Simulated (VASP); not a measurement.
# ZnSe: convergence, energy and pressure at two fixed cells

ZnSe, R3m (no. 160), 2 atoms in the cell. SCAN+rVV10; PAW potentials Se, Zn (PBE set). VASP 6.6.1.

Wanted: energy difference within 1 meV/atom; pressure within 0.1 GPa; forces within 0.005 eV/Å; gap on the mesh within 0.01 eV.

Second cell: the displaced cell, volume scaled by 1.03.

The series start from ENCUT (eV): 520; k mesh: 6 x 6 x 6; PREC and ADDGRID: Accurate; LASPH: yes; LMAXTAU: 6; EDIFF (eV): 1e-7; ALGO and mixing: Normal; LREAL: no; GGA_COMPAT: no. Each series keeps the choices made before it, and each single choice may use up half of a tolerance. Times cover all steps of a run.

## ENCUT (eV)

| ENCUT (eV) | Energy difference (meV/atom) | Pressure (GPa) | Forces, largest deviation (eV/Å) | Gap on the mesh (eV) | Time (s) |
|---|---|---|---|---|---|
| 300 | 9.1 | -1.19 | 0.0001 | 1.673 | 148 |
| 350 | 8.9 | -1.35 | 0.0006 | 1.675 | 237 |
| 400 | 8.4 | -1.37 | 0.0197 | 1.678 | 325 |
| 450 | 8.4 | -1.17 | 0.0204 | 1.679 | 333 |
| 520 | 8.0 | -0.79 | 0.0135 | 1.678 | 332 |
| 600 | 8.4 | -0.95 | 0.0019 | 1.675 | 295 |
| 700 | 8.3 | -0.96 | 0.0069 | 1.675 | 455 |
| 800 | 8.6 | -1.04 | 0.0003 | 1.672 | 725 |
| 900 (reference) | 8.6 | -1.04 | 0.0000 | 1.671 | 787 |

Chosen: 800, the loosest value from which every tighter one stays within half of the tolerance.

## k mesh

| k mesh | Energy difference (meV/atom) | Pressure (GPa) | Forces, largest deviation (eV/Å) | Gap on the mesh (eV) | Time (s) |
|---|---|---|---|---|---|
| 4 x 4 x 4 | 7.3 | -0.74 | 0.0004 | 1.664 | 665 |
| 6 x 6 x 6 | 8.6 | -1.04 | 0.0000 | 1.672 | 725 |
| 8 x 8 x 8 | 8.7 | -1.06 | 0.0000 | 1.673 | 1011 |
| 10 x 10 x 10 (reference) | 8.7 | -1.06 | 0.0000 | 1.673 | 1261 |

Chosen: 6 x 6 x 6.

## All choices together

| Input | Energy difference (meV/atom) | Pressure (GPa) | Forces, largest deviation (eV/Å) | Gap on the mesh (eV) |
|---|---|---|---|---|
| program defaults, coarse mesh (naive) | 7.6 | -0.74 | 0.0616 | 1.671 |
| chosen settings | 8.6 | -1.04 | 0.0003 | 1.672 |
| reference settings throughout | 8.7 | -1.06 | 0.0000 | 1.672 |

The chosen settings stay within the tolerance of the reference run, but the reference itself isn't shown to be converged in: EDIFF (eV).

Values of the reference run: Forces: 0.1374, 0.1374, 0.1374, -0.1374, -0.1374, -0.1374 eV/Å.

## The input

INCAR:
```
SYSTEM = ZnSe
PREC     = Accurate       ! precision mode
ENCUT    = 800            ! plane-wave cutoff, eV
EDIFF    = 1E-7           ! SCF threshold, eV
ISMEAR   = 0              ! smearing method
SIGMA    = 0.02           ! smearing width, eV
LREAL    = .False.        ! projectors in reciprocal space
LASPH    = .True.         ! aspherical terms in the spheres
GGA_COMPAT= .False.      
ALGO     = Normal         ! electronic algorithm
NELM     = 150            ! most SCF steps
ISIF     = 2              ! what is computed and relaxed
LWAVE    = .False.        ! write WAVECAR
LCHARG   = .False.        ! write CHGCAR
METAGGA  = SCAN           ! meta-GGA
LUSE_VDW = .True.       
BPARAM   = 15.7         
LMIXTAU  = .True.       
NBANDS   = 16             ! bands
KPAR     = 4            
LMAXTAU  = 6             
```

KPOINTS:
```
Automatic mesh
0
Gamma
  6 6 6
  0 0 0
```

POSCAR.step1:
```
ZnSe
1.0
    0.0000000000      2.8618592506      2.8618592506
    2.8618592506      0.0000000000      2.8618592506
    2.8618592506      2.8618592506      0.0000000000
Se Zn
1 1
Direct
    0.7500000000      0.7500000000      0.7500000000
    0.0050934300      0.0050934300      0.0050934300
```

POSCAR.step2:
```
ZnSe
1.0
    0.0000000000      2.8338000000      2.8338000000
    2.8338000000      0.0000000000      2.8338000000
    2.8338000000      2.8338000000      0.0000000000
Se Zn
1 1
Direct
    0.7500000000      0.7500000000      0.7500000000
    0.0050934300      0.0050934300      0.0050934300
```

Commands (each step's output is kept before the next begins):
```
cat potpaw_PBE.64/Se/POTCAR potpaw_PBE.64/Zn/POTCAR > POTCAR
cp POSCAR.step1 POSCAR
mpirun -np 4 vasp_std > vasp.out
rm WAVECAR CHG
cp POSCAR.step2 POSCAR
mpirun -np 4 vasp_std > vasp.out
```

Limits: One atom is displaced by 0.05 Å on purpose; pressure, forces and gap belong to that cell (POSCAR.step2), and the energy difference is that of POSCAR.step1 less this one; the gap is that of the mesh's own k points, so odd and even meshes can disagree.

The chosen input took VASP 6.6.1 725 s on 4 cores (Intel Xeon Platinum 8259CL @ 2.50GHz (Skylake/Cascade Lake)), a shared host.

## An input that fails: few steps

The electronic loop stops at its limit of 5 steps.

Changes against the starting input:
```
- NELM = 150
+ NELM = 5
```
